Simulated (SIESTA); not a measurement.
NbW:

```
CELL_PARAMETERS angstrom
1.61743 -2.27363 0.00000
1.61743 2.27363 0.00000
0.00000 0.00000 4.59849
ATOMIC_POSITIONS crystal
W 0.50000 0.50000 0.50000
Nb 0.00000 0.00000 0.00000
```

The cell comes from a database or a generator and needn't be the stable form of this composition.

```yaml
Program: SIESTA 5.4.2
Task: single point
Functional: PBE
Potentials_or_basis: PseudoDojo 0.4 standard (PBE files)
Basis: DZP (energy shift 0.003 Ry; two zetas on semicore shells)
Grid_cutoff: 800 Ry
Energy_shift: 0.003 Ry
k_mesh: 10 × 10 × 6
Occupations: fermi-dirac, width 0.05 eV
Spin: no spin polarisation
```

On this cell: pressure 3.2 GPa; largest force under 0.003 eV/Å; band gap on the k mesh none (metal or under the smearing width).

The same run follows on a disturbed copy (atoms moved at random, drawn with an rms of 0.05 Å):

```
CELL_PARAMETERS angstrom
1.61743 -2.27363 0.00000
1.61743 2.27363 0.00000
0.00000 0.00000 4.59849
ATOMIC_POSITIONS crystal
W 0.49160 0.50511 0.50362
Nb 0.99746 0.01451 0.00311
```

Task: What changes?

Result: The energy (extrapolated to zero smearing) moves by +1.3 meV/atom; pressure 3.2 GPa; largest force 0.204 eV/Å; band gap on the k mesh none (metal or under the smearing width).

Forces in eV/Å, atoms in the order of the input:
```
W    0.195  0.051 -0.031
Nb  -0.195 -0.051  0.032
```

Stress tensor (GPa, compression positive):
```
 2.86 -0.01 -0.01
-0.01  3.54 -0.01
-0.01 -0.01  3.20
```

Caveats: short orbitals over semicore shells can move pressures by several GPa; the basis of atomic orbitals isn't converged, which shifts pressures, moduli and gaps.

Timing: of two timed runs behind this (PBE single point; inputs of 2 atoms), the shorter needed 95 s of wall time and the longer 99 s, on one thread of Intel Xeon Platinum 8488C (Sapphire Rapids). Launch command: `siesta < NbW.fdf > NbW.out 2>&1`. The hosts were shared, so the times are rough.
